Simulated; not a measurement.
**What DFT gives for TiRu (Pm-3m)**

Conventional cell: a = 3.046 Å, b = 3.046 Å, c = 3.046 Å, α = 90.00°, β = 90.00°, γ = 90.00°. Around Ti (atom 1) lie 8 Ru at 2.64 Å. Ru (atom 2) has 8 Ti at 2.64 Å as nearest neighbours.

The program runs use the cell relaxed by PAW under their functional.

Question: What do its conduction electrons give? (PBEsol, all-electron LAPW, scalar-relativistic; a = 3.046 Å; k mesh 14×14×14, fine mesh 20×20×20, Fermi-Dirac smearing of 0.080 eV, basis error target 1 meV/atom)

Answer: Fermi-surface sums: N(E_F) = 0.26 states/eV/atom, ħω_p (r.m.s. of x, y, z) = 5.0 eV, Fermi speed = 0.72×10⁶ m/s.

Question: How stiff is it? (PBEsol, all-electron LAPW, scalar-relativistic; a = 3.046 Å; k mesh 16×16×16, strains of ±0.003, Fermi-Dirac smearing of 0.050 eV, basis error target 1 meV/atom)

Answer: Elastic moduli (Hill averages, relaxed ions; θ_D from sound speeds over directions): B = 233 GPa, G = 112 GPa, C11 = 438 GPa, C44 = 90.3 GPa, ν = 0.293, θ_D = 488 K.

Question: How does it vibrate? (PBEsol, all-electron LAPW, scalar-relativistic; a = 3.046 Å; k mesh 12×12×12, Fermi-Dirac smearing of 0.100 eV, basis error target 0.5 meV/atom; q mesh 2×2×2)

Answer: Harmonic phonons by finite displacements (negative means unstable): highest mode = 379 cm⁻¹, lowest at X = 168 cm⁻¹, lowest at M = 168 cm⁻¹, lowest at R = 229 cm⁻¹, highest at Γ = 228 cm⁻¹.

Limits of these numbers: these sums move with the mesh, by several per cent and more for small sheets (Fermi surface); responses of metals move with mesh and smearing (moduli, phonons).

Wall-clock times, where recorded: PBEsol band structure (2 atoms), 2.8 min on one thread of Arm Neoverse V2; PBEsol elastic-constant run (2 atoms), 10 min on one thread of Arm Neoverse V1; PBEsol phonon run, 21 min on one thread of AMD EPYC 9R45 (Zen 5). Launch command of the longest: `dft run input.yaml --threads 1 --pin off --max-ram 3072MiB --backend cpu --events-out ev --progress --plain --runs-dir out`. This isn't a like-for-like benchmark. The hosts were shared with other jobs. The program was a development build.
